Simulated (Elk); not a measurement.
# F K-edge absorption of ScF$_{3}$

```yaml
crystal:
  lattice:
    - [4.01245, 0.00000, 0.00000]
    - [0.00000, 4.01245, 0.00000]
    - [0.00000, 0.00000, 4.01245]
  atoms:
    - { symbol: Sc, position: [0.00000, 0.00000, 0.00000] }
    - { symbol: F, position: [0.50000, 0.00000, 0.00000] }
    - { symbol: F, position: [0.00000, 0.50000, 0.00000] }
    - { symbol: F, position: [0.00000, 0.00000, 0.50000] }
```

Atoms are numbered in the order listed.

The cell comes from COD entry 4127282, which wasn't checked; take it as a given geometry.

Theory: DFT, PBE, all-electron APW+lo, Dirac cores, scalar-relativistic bands (Elk 11.2.3 with local patches).

Sampling and basis: a Γ-centred 6×6×6 k mesh, Fermi–Dirac smearing of 0.272 eV, R·Kmax = 8 on the mean sphere radius, lmax = 10, no spin polarisation; no run of a second program bears this one out, and levels, gaps and moments can depend on Elk's basis and start.

The F 1s shell is put among the bands by a local orbital, and Im ε is summed over dipole transitions between independent particles: no core hole and no many-body shifts, Lorentzian width 0.27 eV, then smoothed by a Gaussian of σ = 0.45 eV. The mean is that of the xx, yy and zz components. Energies count from the threshold (the core level to the lowest empty state), 658 eV on the Kohn–Sham scale; measured edges lie higher. Heights depend on the basis. Peak positions grow less certain, by 1 to 2 eV, past some 12 eV over an onset, and fine ripples come from the finite k mesh.

Intensity scaled to 100 at the maximum of the mean:

| E − threshold (eV) | mean |
| --- | --- |
| -1.5 | 4 |
| -0.5 | 12 |
| 0.4 | 57 |
| 1.4 | 76 |
| 2.3 | 48 |
| 3.3 | 66 |
| 4.2 | 70 |
| 5.2 | 38 |
| 6.1 | 35 |
| 7.1 | 46 |
| 8.0 | 44 |
| 9.0 | 55 |
| 9.9 | 67 |
| 10.9 | 92 |
| 11.9 | 96 |
| 12.8 | 79 |
| 13.8 | 49 |
| 14.7 | 32 |
| 15.7 | 39 |
| 16.6 | 35 |
| 17.6 | 35 |

Task: List the distinct peaks of the mean spectrum (prominence of 5 units or more within this range), on the full energy grid.

Result: 1.1 eV (83), 3.9 eV (77), 11.4 eV (100), 15.8 eV (40).

The Elk run behind this (4 atoms in its input) took 4.8 min on one thread (processor not recorded).
